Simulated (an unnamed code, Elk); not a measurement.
# Volume dependence in LiBr by APW+lo

```
CELL_PARAMETERS angstrom
0.00000 2.74450 2.74450
2.74450 0.00000 2.74450
2.74450 2.74450 0.00000
ATOMIC_POSITIONS crystal
Li 0.00000 0.00000 0.00000
Br 0.50000 0.50000 0.50000
```

Atom numbers follow the list: Li1, Br2.

The cell is COD entry 1011363, as deposited and not checked against the literature; nothing was relaxed. It is an old determination, and later ones may differ.

Method: Elk 11.2.3 with local patches, DFT, PBE, all-electron APW+lo, Dirac cores, scalar-relativistic bands.

Sampling and basis: a Γ-centred 9×9×9 k mesh, Fermi–Dirac smearing of 0.0272 eV, R·Kmax = 8 on the mean sphere radius, lmax = 10, no spin polarisation; the unnamed code's LAPW agrees with Elk's plain run of this crystal within 0.15 eV in the gap (where the two part, Elk's levels and gaps are left out).

Sphere radii are held at Li 1.80, Br 2.40 bohr in all runs.

| run | gap on the k mesh (eV) | sphere charge Li1 (e) | sphere charge Br2 (e) |
| --- | --- | --- | --- |
| V/V(cell) = 0.97 | ? | 2.094 | 33.565 |
| V/V(cell) = 1 | ? | 2.087 | 33.557 |
| V/V(cell) = 1.03 | ? | 2.081 | 33.549 |

Question: What belongs in the row "V/V(cell) = 1", column "gap on the k mesh (eV)"?

Answer: 4.98.

Question: Give the missing entry: row "V/V(cell) = 1.03", column "gap on the k mesh (eV)".

Answer: 4.86.

Question: Fill in "gap on the k mesh (eV)" for the row "V/V(cell) = 0.97".

Answer: 5.12.

Wall times with 2 atoms in the input: unnamed code, 6.5 s, on one thread of Arm Neoverse N1 or Arm Neoverse V1 (where recorded). Time covers all that its run computed. Some hosts were shared, and the unnamed code was a development build.
